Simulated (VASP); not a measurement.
GaP, 4 atoms in the cell. It takes space group P6_3mc (No. 186, hexagonal). The conventional cell has a = 3.842 Å, b = 3.842 Å, c = 6.333 Å, α = 90.00°, β = 90.00°, γ = 120.00°. Around Ga (site symmetry 3m) lie 4 P at 2.36 to 2.37 Å. P (site symmetry 3m) has 4 Ga at 2.36 to 2.37 Å as nearest neighbours. Measurements of this composition are mostly on another form, of space group No. 216.

```yaml
Program: VASP 6.6.1
Task: relaxation of cell and atoms
Functional: PBE
Potentials_or_basis: VASP PAW PBE potentials, release 64 (Ga_d, P)
Cutoff: 600 eV
k_mesh: 12 × 12 × 4
Occupations: fermi-dirac, width 0.02 eV
Spin: no spin polarisation
Dipole_correction: no
Further_INCAR_settings: ALGO = Fast; EDIFF = 1e-06; IBRION = 2; EDIFFG = -0.005; NSW = 80; ISIF = 3
```

Potentials or basis: VASP PAW PBE potentials, release 64 (Ga_d, P).

The run is started by

```sh
$ cat potpaw_PBE.64/Ga_d/POTCAR potpaw_PBE.64/P/POTCAR > POTCAR
$ mpirun -np 1 vasp_std > vasp.out
```

Hardware: 1 thread of Intel(R) Xeon(R) 6975P-C (Granite Rapids), on a shared host.

**Question.** Estimate the wall time of this run.

**Answer.** Run time: 4.1 min on 1 thread of Intel(R) Xeon(R) 6975P-C (Granite Rapids), on a shared host, peak memory 0.31 GiB. Counts: scf iterations 72, k points 57, ion steps 12.
